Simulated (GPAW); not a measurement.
Runs of GPAW 26.7.0 on Ge2Mo. It takes space group I4/mmm (No. 139, tetragonal). The conventional cell has a = 3.320 Å, b = 3.320 Å, c = 8.186 Å, α = 90.00°, β = 90.00°, γ = 90.00°. Around Mo (site symmetry 4/mmm) lie 10 Ge at 2.70 to 2.77 Å. Ge (site symmetry 4mm) is surrounded by 5 Ge at 2.65 to 2.76 Å and 5 Mo at 2.70 to 2.77 Å. The cell comes from a database or a generator and needn't be the stable form of this composition.

| task | level | potentials or basis | cell | smearing | band path | band points | gap on the mesh (eV) | pressure (GPa) | largest force (eV/Å) |
| --- | --- | --- | --- | --- | --- | --- | --- | --- | --- |
| single point | PBEsol | PAW data sets generated in the run's folder for this functional, pw | as given | gaussian 0.05 eV | - | - | none | -2.5 | 0.08 |
| band structure | RPBE | the program's PAW data sets (release 1.2.1) made for this functional, pw | as given | gaussian 0.01 eV | GXYSGZS1NPY1Z,XP | 100 | - | (a) | 0.17 |
| single point | PBEsol | PAW data sets generated in the run's folder for this functional, pw | the cell as VASP's run set it | gaussian 0.02 eV | - | - | none | -2.5 | 0.08 |
| single point | PBEsol | PAW data sets generated in the run's folder for this functional, pw | as given | gaussian 0.02 eV | - | - | none | -2.5 | 0.08 |

Alike in all rows: no spin polarisation; k mesh 11 × 11 × 11; cutoff (eV) 600.

**Question.** Fill in the values left out.

**Answer.** (a) 6.5.

A k mesh can miss the band edges, and the runs leave out spin-orbit coupling on Ge, Mo.

A gap of «none» marks a metal or a gap under the smearing width.

Wall time of the runs with 3 atoms in the input: PBEsol single point (3 runs), 2.2 min each; RPBE band structure, 3.3 min. They ran on one thread of Arm Neoverse V1. The times give a sense of scale, and aren't a controlled comparison. The hosts were shared with other jobs.
